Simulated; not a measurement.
# Na2H2Pd (I4/mmm): equation of state

Aim: energy against volume of Na2H2Pd in PBE, for its equilibrium volume and stiffness.

Program: an electronic-structure code. These are calculated values, not measurements. Logs are shortened: lines on timing, memory, paths and dates and some standing lists are left out, and cuts for length are marked.

## 1. The structure

Symmetry: I4/mmm, No. 139, tetragonal system. The conventional cell has a = 3.526 Å, b = 3.526 Å, c = 11.254 Å, α = 90.00°, β = 90.00°, γ = 90.00°. Pd (site symmetry 4/mmm) is surrounded by 2 H at 1.69 Å. Na (site symmetry 4mm) is surrounded by 5 H at 2.36 to 2.50 Å. H (site symmetry 4mm) is surrounded by 1 Pd at 1.69 Å.

The cell comes from a database or a generator and needn't be the stable form of this composition.

## 2. Single point, PBE, 13.15 Å³/atom (volume scaled by 0.94)

The input, input.yaml:

```yaml
crystal:
  lattice:
    - [-1.7269028118, 1.7269028118, 5.5119808559]
    - [1.7269028118, -1.7269028118, 5.5119808559]
    - [1.7269028118, 1.7269028118, -5.5119808559]
  atoms:
    - { symbol: Pd, position: [0.0, 0.0, 0.0] }
    - { symbol: Na, position: [0.35965085, 0.35965085, 0.0] }
    - { symbol: Na, position: [0.64034915, 0.64034915, 0.0] }
    - { symbol: H, position: [0.14985651, 0.14985651, 0.0] }
    - { symbol: H, position: [0.85014349, 0.85014349, 0.0] }
hamiltonian:
  xc: pbe
  pseudopotentials: { kind: paw }
kpoints:
  mp_grid: { grid: [11, 11, 11] }
scf:
  occupations: { method: fermi_dirac, width: 0.05 }
output:
  forces: true
  stress: true
  eigenvalues: true
```

Potentials or basis: built-in PAW.

Started as:

```console
$ dft run input.yaml --threads 2 --pin off --max-ram 5120MiB --backend cpu --events-out ev --progress --plain --runs-dir out
```

The program printed:

```text
Warning: RAYON_NUM_THREADS=2 ignored (pool sized by the plan → 2); use --threads N
basis.fft_grid_basis auto: the FFT boxes are laid along the combinations [[1, 0, 1], [0, 1, 1], [0, 0, 1]] of the cell's own vectors, 3.454, 3.454 and 6.029 Å long. The dense box has 24×24×45 points. Along the cell's own vectors, as sized, it would have 45×45×45, 3.52 times as many. Of the 16 symmetry operations that the crystal satisfies within crystal.symmetry.tolerance (time reversal apart; of a slab, those that keep its plane) the dense box along the cell's own vectors carries 16, and the one as laid loses 12 of those. basis.fft_grid_basis: typed keeps the cell's own vectors: state it where this run's energies or levels are differenced outside the engine with another run's, or held beside a run that keeps those vectors.
Engine: dft, aarch64-unknown-linux-gnu
Pseudopotentials: kind: paw
Pseudopotential: Pd, paw, valence charge 18, recommended cutoff 420 eV (normal), Pd.paw
Pseudopotential: Na, paw, valence charge 9, recommended cutoff 420 eV (normal), Na.paw
Pseudopotential: H, paw, valence charge 1, recommended cutoff 420 eV (normal), H.paw
Functional definition: PBE
  parameter kappa = 0.804
  parameter beta = 0.06672455060314922
  exchange = pbe_x(kappa = kappa, mu = beta*pi^2/3)
  correlation = pbe_c(beta = beta)
Crystal: 5 atoms, lattice volume = 65.751 Å³
Basis set: ecut = 420 eV, 1259 PW (Γ), FFT grids on a1+a3, a2+a3, a3, exchange–correlation on 48×48×90 points (8 copies of the dense FFT grid, shifted against one another)
Bands: 24, of which v1, the nominal top of the filled ones, is band 19 counted from 1 (18 counted from 0)
Symmetry: 16 space group operations
Space group: I4/mmm (ITA 139), of the structure as read, at distance tolerance 4.0e-5 Å
k-points: 126 of 1331
Non-local potential: Pd, projectors of the file, l = 0: 2, l = 1: 2, l = 2: 2, l = 3: 1
Non-local potential: Na, projectors of the file, l = 0: 3, l = 1: 2, l = 2: 1
Non-local potential: H, projectors of the file, l = 0: 2, l = 1: 1
PAW form: soft (Blöchl's): semilocal exchange-correlation on the pseudo side does not see the compensation charge
PAW one-centre angular grid: Pd, 590 points (default); XC on 64 Gauss nodes
PAW one-centre angular grid: Na, 110 points (default); XC on 64 Gauss nodes
PAW one-centre angular grid: H, 110 points (default); XC on 64 Gauss nodes
Initial density: superposition of atomic densities (neutral atoms: chi_scale 0, normalization atom), corrected by the library's trained network
Initial wavefunctions: pseudopotential atomic-orbital guess
Functional: x = pbe(κ = 0.804, μ = 0.2195149727645171), c = pbe(β = 0.06672455060314922)
SCF iter   1: F=—  HF=-9978.667320 eV  |F-HF|=—  |Δ(HF+E_count)|=         —  Δρ=3.86e-3  dr2=1.54e-2  ethr=1.77e-3  ⟨swp⟩=5.9  Hψ=12766  notcnv=0
preconditioner: auto → Kerker (q_TF=auto, 2.490 Å⁻¹)  [metal: Δε(μ)=0.032 eV  Ē_g=8.128 eV  σ=0.050 eV  W_gap=0.16  n_scr=12 (ndim 8)  ℏωp=17.1 eV  f_vac=0.042  D(μ)=0.46/eV (n_scr^D=0)]
SCF iter   2: F=—  HF=-9978.665884 eV  |F-HF|=—  |Δ(HF+E_count)|=   1.44e-3  Δρ=1.66e-3  dr2=2.80e-3  ethr=4.06e-5  ⟨swp⟩=1.8  Hψ=4440  notcnv=0  defer=1
SCF iter   3: F=—  HF=-9978.665826 eV  |F-HF|=—  |Δ(HF+E_count)|=   5.76e-5  Δρ=9.44e-4  dr2=1.62e-3  ethr=7.37e-6  ⟨swp⟩=1.0  Hψ=2938  notcnv=0  defer=1
SCF iter   4: F=—  HF=-9978.665675 eV  |F-HF|=—  |Δ(HF+E_count)|=   1.51e-4  Δρ=2.97e-4  dr2=2.14e-4  ethr=4.27e-6  ⟨swp⟩=2.0  Hψ=3467  notcnv=0  defer=1
SCF iter   5: F=—  HF=-9978.665645 eV  |F-HF|=—  |Δ(HF+E_count)|=   3.05e-5  Δρ=1.17e-4  dr2=1.89e-5  ethr=5.63e-7  ⟨swp⟩=2.4  Hψ=4074  notcnv=0  defer=1
SCF iter   6: F=—  HF=-9978.665635 eV  |F-HF|=—  |Δ(HF+E_count)|=   9.91e-6  Δρ=5.28e-5  dr2=2.10e-6  ethr=4.97e-8  ⟨swp⟩=2.1  Hψ=4367  notcnv=0  defer=1
SCF iter   7: F=—  HF=-9978.665635 eV  |F-HF|=—  |Δ(HF+E_count)|=   4.01e-7  Δρ=1.89e-5  dr2=2.37e-7  ethr=5.52e-9  ⟨swp⟩=2.0  Hψ=4715  notcnv=0  defer=1
SCF iter   8: F=-9978.665635 eV  HF=-9978.665635 eV  |F-HF|=1.06e-8  |Δ(HF+E_count)|=   1.05e-7  Δρ=4.39e-6  dr2=1.43e-8  ethr=2.63e-10  ⟨swp⟩=6.6  Hψ=11358  notcnv=0
SCF 1 converged in 8 iterations: F = -9978.665635 eV  dr2 = 1.43e-8
SCF converged after 8 iterations
Free energy (F): -9978.665635 eV
Harris-Foulkes:  -9978.665635 eV  (|F-HF|=1.06e-8)
Internal energy: -9978.662160 eV  (E = F + TS)
E sigma→0 (E₀):  -9978.663897 eV
Entropy (-TS):   -0.003475 eV (-0.695 meV/atom)
Fermi energy:    7.259990 eV
--- Per-component energies (eV) ---
  E_band       = -731.974195
  E_kinetic    = 787.864541
  E_local      = -5418.584858  (includes V_loc(G=0)·N_el)
  E_nonlocal   = 450.536687
  E_hartree    = 2098.728697
  E_xc         = -266.621402
  E_vxc        = -337.607003  (∫ρ·V_xc dr)
  E_paw        = -4278.271972  (= ΣΔE_a)
  E_vpaw       = -411.638485  (= ΣTr[D̂ρ^β])
  E_aug_tail   = -0.002202  (compensation charges beyond the density's cutoff)
  E_ewald      = -3352.311652
  E_smearing   = -0.003475  (= −TS)
  E_closure    = -0.000000  (closes the sum)
  Σ components = -9978.665635   (vs F -9978.665635, Δ=0.00e0)
--- Forces (eV/Å), atoms counted from 1 ---
  atom   1  Pd    -0.00000000     0.00000000     0.00000000
  atom   2  Na     0.00000000    -0.00000000    -0.15745585
  atom   3  Na    -0.00000000    -0.00000000     0.15745585
  atom   4  H      0.00000000    -0.00000000     0.37283533
  atom   5  H      0.00000000     0.00000000    -0.37283533
  max |Σ_I F_I| component: 1.67e-16 eV/Å
--- Stress (GPa, compression-positive) ---
        3.954893       0.000000       0.000000
        0.000000       3.954893      -0.000000
        0.000000      -0.000000       6.524506
  P = ⅓ Tr σ = 4.8114 GPa (48.114 kbar)
--- Band table (eV; the first three rows and the last of 126) ---
  k-point 0: bands = ["-76.8268", "-44.8354", "-44.8277", "-42.8641", "-42.4413", "-42.4413", "-16.8388", "-16.7373", "-16.7373", "-16.7345", "-16.7264", "-16.7264", "-0.0535", "3.4432", "3.5548", "4.3808", "4.9691", "4.9691", "5.5263", "8.3186", "14.4214", "15.4481", "15.4481", "15.5927"]
  k-point 1: bands = ["-76.8267", "-44.8350", "-44.8275", "-42.8641", "-42.4424", "-42.4423", "-16.8364", "-16.7446", "-16.7409", "-16.7322", "-16.7300", "-16.7292", "0.0712", "3.5892", "3.6132", "4.4601", "4.9200", "4.9436", "5.4546", "8.4497", "13.9351", "13.9557", "14.4101", "14.4495"]
  k-point 2: bands = ["-76.8264", "-44.8338", "-44.8269", "-42.8639", "-42.4453", "-42.4450", "-16.8302", "-16.7533", "-16.7506", "-16.7466", "-16.7370", "-16.7284", "0.3979", "3.7658", "4.0172", "4.6956", "4.7906", "4.8628", "5.2636", "8.8671", "12.4959", "12.9133", "13.1391", "13.3980"]
  k-point 125: bands = ["-76.8267", "-44.8318", "-44.8310", "-42.8641", "-42.4424", "-42.4412", "-16.7991", "-16.7759", "-16.7457", "-16.7420", "-16.7243", "-16.7209", "0.8673", "1.7603", "3.5562", "4.4150", "4.9379", "4.9806", "5.4915", "11.6321", "12.5239", "13.8526", "14.7720", "15.5228"]
```

It took 4.7 s on 2 threads of Arm Neoverse V2, shared host; peak memory 0.42 GiB.

Results:

```
Free energy            : -9978.6656 eV
Pressure               : 4.8 GPa
Largest force          : 0.373 eV/Å
Band gap on the k mesh : none (metal or under the smearing width)
```

## 3. Single point, PBE, 13.43 Å³/atom (volume scaled by 0.96)

input.yaml, as its differences from that of step 2:

```diff
@@ -2,5 +2,5 @@
   lattice:
-    - [-1.7269028118, 1.7269028118, 5.5119808559]
-    - [1.7269028118, -1.7269028118, 5.5119808559]
-    - [1.7269028118, 1.7269028118, -5.5119808559]
+    - [-1.7390644999, 1.7390644999, 5.5507989015]
+    - [1.7390644999, -1.7390644999, 5.5507989015]
+    - [1.7390644999, 1.7390644999, -5.5507989015]
   atoms:
```

Potentials or basis: built-in PAW.

Started as:

```console
$ dft run input.yaml --threads 2 --pin off --max-ram 5120MiB --backend cpu --events-out ev --progress --plain --runs-dir out
```

Wall time 4.8 s (2 threads of Arm Neoverse V2, shared host); peak memory 0.42 GiB.

Results (log left out):

```
Free energy            : -9978.7023 eV
Pressure               : 3.6 GPa
Largest force          : 0.254 eV/Å
Band gap on the k mesh : none (metal or under the smearing width)
```

## 4. Single point, PBE, 13.71 Å³/atom (volume scaled by 0.98)

input.yaml, as its differences from that of step 3:

```diff
@@ -2,5 +2,5 @@
   lattice:
-    - [-1.7390644999, 1.7390644999, 5.5507989015]
-    - [1.7390644999, -1.7390644999, 5.5507989015]
-    - [1.7390644999, 1.7390644999, -5.5507989015]
+    - [-1.7510584272, 1.7510584272, 5.5890814829]
+    - [1.7510584272, -1.7510584272, 5.5890814829]
+    - [1.7510584272, 1.7510584272, -5.5890814829]
   atoms:
@@ -22 +22,5 @@
   eigenvalues: true
+  write_density: true
+  write_potential: true
+  elf: true
+  volumetric_format: npy
```

Started as:

```console
$ dft run input.yaml --threads 2 --pin off --max-ram 5120MiB --backend cpu --events-out ev --progress --plain --runs-dir out
```

It took 7.6 s on 2 threads of Arm Neoverse V2, shared host; peak memory 0.44 GiB.

It converged, with:

```yaml
Free_energy: -9978.7290 eV
Pressure: 2.5 GPa
Largest_force: 0.144 eV/Å
Band_gap_on_the_k_mesh: none (metal or under the smearing width)
```

## 5. Single point, PBE, 13.99 Å³/atom

input.yaml, as its differences from that of step 4:

```diff
@@ -2,5 +2,5 @@
   lattice:
-    - [-1.7510584272, 1.7510584272, 5.5890814829]
-    - [1.7510584272, -1.7510584272, 5.5890814829]
-    - [1.7510584272, 1.7510584272, -5.5890814829]
+    - [-1.762890262, 1.762890262, 5.6268466926]
+    - [1.762890262, -1.762890262, 5.6268466926]
+    - [1.762890262, 1.762890262, -5.6268466926]
   atoms:
@@ -22,5 +22 @@
   eigenvalues: true
-  write_density: true
-  write_potential: true
-  elf: true
-  volumetric_format: npy
```

Started as:

```console
$ dft run input.yaml --threads 2 --pin off --max-ram 5120MiB --backend cpu --events-out ev --progress --plain --runs-dir out
```

Wall time 4.8 s (2 threads of Arm Neoverse V2, shared host); peak memory 0.42 GiB.

It converged, with:

```yaml
Free_energy: -9978.7466 eV
Pressure: 1.5 GPa
Largest_force: 0.050 eV/Å
Band_gap_on_the_k_mesh: none (metal or under the smearing width)
```

## 6. Single point, PBE, 14.27 Å³/atom (volume scaled by 1.02)

input.yaml, as its differences from that of step 5:

```diff
@@ -2,5 +2,5 @@
   lattice:
-    - [-1.762890262, 1.762890262, 5.6268466926]
-    - [1.762890262, -1.762890262, 5.6268466926]
-    - [1.762890262, 1.762890262, -5.6268466926]
+    - [-1.7745653722, 1.7745653722, 5.664111664]
+    - [1.7745653722, -1.7745653722, 5.664111664]
+    - [1.7745653722, 1.7745653722, -5.664111664]
   atoms:
```

Potentials or basis: built-in PAW.

Started as:

```console
$ dft run input.yaml --threads 2 --pin off --max-ram 5120MiB --backend cpu --events-out ev --progress --plain --runs-dir out
```

Run time: 4.9 s. Hardware: 2 threads of Arm Neoverse V2, shared host; peak memory 0.43 GiB.

Results (log left out):

```yaml
Free_energy: -9978.7562 eV
Pressure: 0.7 GPa
Largest_force: 0.054 eV/Å
Band_gap_on_the_k_mesh: none (metal or under the smearing width)
```

## 7. Single point, PBE, 14.55 Å³/atom (volume scaled by 1.04)

input.yaml, as its differences from that of step 6:

```diff
@@ -2,5 +2,5 @@
   lattice:
-    - [-1.7745653722, 1.7745653722, 5.664111664]
-    - [1.7745653722, -1.7745653722, 5.664111664]
-    - [1.7745653722, 1.7745653722, -5.664111664]
+    - [-1.7860888468, 1.7860888468, 5.7008926405]
+    - [1.7860888468, -1.7860888468, 5.7008926405]
+    - [1.7860888468, 1.7860888468, -5.7008926405]
   atoms:
```

Started as:

```console
$ dft run input.yaml --threads 2 --pin off --max-ram 5120MiB --backend cpu --events-out ev --progress --plain --runs-dir out
```

It took 4.5 s on 2 threads of Arm Neoverse V2, shared host; peak memory 0.43 GiB.

It converged, with:

```
Free energy            : -9978.7584 eV
Pressure               : -0.1 GPa
Largest force          : 0.142 eV/Å
Band gap on the k mesh : none (metal or under the smearing width)
```

## 8. Single point, PBE, 14.83 Å³/atom (volume scaled by 1.06)

input.yaml, as its differences from that of step 7:

```diff
@@ -2,5 +2,5 @@
   lattice:
-    - [-1.7860888468, 1.7860888468, 5.7008926405]
-    - [1.7860888468, -1.7860888468, 5.7008926405]
-    - [1.7860888468, 1.7860888468, -5.7008926405]
+    - [-1.7974655157, 1.7974655157, 5.7372050376]
+    - [1.7974655157, -1.7974655157, 5.7372050376]
+    - [1.7974655157, 1.7974655157, -5.7372050376]
   atoms:
@@ -22 +22,5 @@
   eigenvalues: true
+  write_density: true
+  write_potential: true
+  elf: true
+  volumetric_format: npy
```

Started as:

```console
$ dft run input.yaml --threads 2 --pin off --max-ram 5120MiB --backend cpu --events-out ev --progress --plain --runs-dir out
```

Run time: 7.5 s. Hardware: 2 threads of Arm Neoverse V2, shared host; peak memory 0.45 GiB.

The run converged. Its results:

| Quantity | Value |
| --- | --- |
| Free energy | -9978.7540 eV |
| Pressure | -0.9 GPa |
| Largest force | 0.225 eV/Å |
| Band gap on the k mesh | none (metal or under the smearing width) |

## 9. Equation of state, PBE

Potentials or basis: built-in PAW.

This step only gathers the single runs of the series.

Results:

- Equilibrium volume: 14.50 Å³/atom
- Bulk modulus at fixed shape and positions: 40 GPa
- Pressure derivative of the bulk modulus: 4.3

Energy against volume, from the lowest point:
```tsv
volume (Å³/atom)	energy (meV/atom)
13.150	18.56
13.430	11.23
13.710	5.89
13.990	2.36
14.269	0.45
14.549	0.00
14.829	0.88
```

Caveat: the cell was scaled at fixed shape and fractional positions, which overstates the stiffness of a crystal with free parameters, most of all of layers and chains.
